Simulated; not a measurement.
## Ti2Sn under changes of volume

One of the cells (17.812 Å³/atom); the others are scaled copies at fixed shape and fractional positions:

```xyz
6
Lattice="4.6530 0.0000 0.0000 -2.3265 4.0296 0.0000 0.0000 0.0000 5.7000" Properties=species:S:1:pos:R:3 pbc="T T T"
Sn    2.3265    1.3432    4.2750
Sn    0.0000    2.6864    1.4250
Ti    0.0000    0.0000    2.8500
Ti    0.0000    0.0000    0.0000
Ti    2.3265    1.3432    1.4250
Ti    0.0000    2.6864    4.2750
```

- Program: an electronic-structure code
- Functional: PBE
- Potentials or basis: built-in PAW
- Cutoff: 420 eV (not typed: the program's choice for these potentials)
- k mesh: 7 × 7 × 5
- Occupations: fermi-dirac, width 0.05 eV
- Spin: no spin polarisation

```csv
volume (Å³/atom),energy over the lowest point (meV/atom),pressure (GPa)
16.744,65.93,13.6
17.100,39.68,10.2
17.456,20.62,7.1
17.812,8.06,4.3
18.169,1.38,1.8
18.525,0.00,-0.5
18.881,?,?
```

Task: What does the run at 18.881 Å³/atom give?

Result: Energy over the lowest point 3.41 meV/atom; pressure -2.5 GPa.

Worked out: A Birch-Murnaghan fit of order 3 (a polynomial in V^(-2/3)) to the other rows has its minimum at 18.44 Å³/atom with B0 = V·E''(V) = 114 GPa and B' = 4.2 at fixed shape and positions, which overstates the stiffness. It gives 3.43 meV/atom at 18.881 Å³/atom, against the run's 3.41, and -dE/dV = -2.5 GPa, against -2.5.

Energies are extrapolated to zero smearing.

Cost: 7 timed runs behind this (PBE single point; inputs of 6 atoms) took 3.8 to 5.7 s of wall time each (median 4 s), on 2 threads of Arm Neoverse V1. Launch command: `dft run input.yaml --threads 2 --pin off --max-ram 5120MiB --backend cpu --events-out ev --progress --plain --runs-dir out`. The hosts were shared, so the times are rough. The program was a development build.
